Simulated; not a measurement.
TiH2: enthalpy against pressure

TiH2, Fm-3m, a = 4.423 Å. The structure is a Materials Project entry; whether it is the stable form wasn't checked. The program: PBE, PAW, 420 eV, Γ-centred 16×16×16 mesh on 3 atoms, Gaussian smearing 0.10 eV; no spin polarisation. Cell and atoms are relaxed at each pressure, and no other structure is tried, so the rows at high pressure may lie past a change of phase. y is the enthalpy over the state at zero pressure; there V0 = 7.209 Å³/atom. The pressures are the targets, met within 0.04 GPa.

| P (GPa) | y (eV/atom) |
| --- | --- |
| -1.0 | -0.0451 |
| 0.0 | 0.0000 |
| 1.0 | 0.0448 |
| 4.0 | 0.1775 |
| 12.0 | 0.5195 |
| 25.0 | ? |
| 50.0 | 1.9817 |
| 90.0 | 3.3380 |

Q: Fit y = c1 P + c2 P² + c3 P³ to the other rows, say what c1 and c2 mean, and predict the missing value.

A: Least squares on the rows shown. y = 0.044734 P − 0.00012333 P² + 4.2656×10⁻⁷ P³. Since dH/dP = V, c1 is V0: 0.044734 eV/GPa × 160.2 = 7.166 Å³ against 7.209; c2 = −V0/(2B0) gives B0 = 181 GPa, where a Birch–Murnaghan fit to the volumes of the same runs (not shown) gives 141 GPa: a cubic over this range folds the higher terms into c2. At P = 25.0 the fit asked for gives 1.0479 eV/atom. The run gave 1.0457 eV/atom, so the fit is 0.0022 eV/atom too high, 0.065 % of the span of the series, against an rms of 0.0003 eV/atom on the fitted rows. With a term in P⁴ added, a fit to the same known rows predicts 1.0450 eV/atom, so most of the miss is curvature that the known rows already hold. Also, this row ran on the mesh 18×18×18, its neighbour on 16×16×16, which can shift it a little.

The mesh isn't the same in all rows (16×16×16, 18×18×18).

Timing: 8 of the runs behind this (inputs of 3 atoms) took 6.6 to 13 s of wall time each (median 11 s), on one thread (processor not recorded). Of these: PBE cell relaxation, 12 s. The program was a development build.
